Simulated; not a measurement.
The system is TiHgO3.

```xyz
5
Lattice="3.9213 0.0000 0.0000 0.0000 3.9213 0.0000 0.0000 0.0000 3.9213" Properties=species:S:1:pos:R:3 pbc="T T T"
Hg    0.0000    0.0000    0.0000
Ti    1.9607    1.9607    1.9607
O     0.0000    1.9607    1.9607
O     1.9607    0.0000    1.9607
O     1.9607    1.9607    0.0000
```

The cell comes from a database or a generator and needn't be the stable form of this composition.

```yaml
Program: an electronic-structure code
Task: relaxation of cell and atoms
Functional: PBEsol
Dispersion: D4
Potentials_or_basis: built-in PAW
Cutoff: "420 eV (not typed: the program's choice for these potentials)"
k_mesh: 7 × 7 × 7
Occupations: fermi-dirac, width 0.05 eV
Spin: no spin polarisation
```

At the start: volume 12.06 Å³/atom.

Q: Where does the relaxation end?

A: It ends after 7 steps and the volume is 11.41 Å³/atom (-5.4 %); space group Pm-3m (No. 221, to 0.05 Å).

The path:
| step | energy change (eV) | largest force (eV/Å) | volume (Å³) |
| --- | --- | --- | --- |
| 1 | 0.0000 | 0.0000 | 60.30 |
| 2 | -0.1101 | 0.0000 | 57.38 |
| 3 | -0.1116 | 0.0000 | 57.14 |
| 4 | -0.1116 | 0.0000 | 57.16 |
| 5 | -0.1020 | 0.0000 | 57.16 |
| 6 | -0.1025 | 0.0000 | 57.07 |
| 7 | -0.1019 | 0.0000 | 57.07 |

Final structure:
```xyz
5
Lattice="3.8501 0.0000 0.0000 0.0000 3.8501 0.0000 0.0000 0.0000 3.8501" Properties=species:S:1:pos:R:3 pbc="T T T"
Hg    0.0000    0.0000    0.0000
Ti    1.9250    1.9250    1.9250
O     0.0000    1.9250    1.9250
O     1.9250    0.0000    1.9250
O     1.9250    1.9250    0.0000
```

Caveat: the plane-wave basis is chosen anew once the cell has moved, so the energies of steps on either side of that aren't comparable; the pressure holds a Pulay correction of +0.7 GPa for the finite cutoff; pairwise dispersion overbinds metals, which lowers pressure and volume; the PAW data sets come from PBE, with cores solved anew for the run's functional, which leaves a small shift of forces and pressure.

The PBEsol+D4 cell relaxation behind this (5 atoms in its input) took 10 s on 2 threads of Arm Neoverse V2, with a peak memory of 0.36 GiB. Command: `dft run input.yaml --threads 2 --pin off --max-ram 5632MiB --backend cpu --events-out ev --progress --plain --runs-dir out`. The host was shared, and the program was a development build.
